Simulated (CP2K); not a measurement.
Runs of CP2K 2026.2 on SiO2. Symmetry: Ima2, No. 46, orthorhombic system. The conventional cell has a = 10.217 Å, b = 7.958 Å, c = 4.956 Å, α = 90.00°, β = 90.00°, γ = 90.00°. Si (site symmetry 1) is surrounded by 4 O at 1.61 to 1.62 Å. O (site symmetry 2) has 2 Si at 1.61 Å as nearest neighbours. Around O (site symmetry m) lie 2 Si at 1.62 Å. O (site symmetry 1) is surrounded by 2 Si at 1.62 Å. 

```csv
level,cutoff of the non-local correlation (Ry),gap on the mesh (eV),pressure (GPa),largest force (eV/Å)
LDA,-,(a),2.2,(c)
OLYP,-,6.72,1.7,-
PBEsol,-,6.46,2.6,0.46
vdW-DF-cx,300,6.46,2.2,-
BEEF-vdW,300,(b),1.0,-
```

Alike in all rows: task single point; potentials or basis POTENTIAL_UZH Si GTH-PBE-q4, O GTH-PBE-q6; DZVP-MOLOPT-PBE-GTH basis; no spin polarisation; cell as given; k mesh 5 × 5 × 5; smearing fermi-dirac 0.05 eV.

Problem. Estimate the missing entries.

Solution. (a) 6.35; (b) 6.52; (c) 0.42.

Caveats: the potentials were made for another functional, which shifts forces and pressure; an odd mesh through Γ misses points on the zone boundary, where band edges often lie; the basis of atomic orbitals isn't converged, which shifts pressures, moduli and gaps; the forces don't sum to zero, a sign of grid noise (some runs).

Wall times with 12 atoms in the input: LDA single point, 63 s; PBEsol single point, 74 s; vdW-DF-cx single point, 90 s; BEEF-vdW single point, 99 s; OLYP single point, 2 min. They ran on 2 MPI ranks of Arm Neoverse V1. The times give a sense of scale, and aren't a controlled comparison. The hosts were shared, so the times are rough.
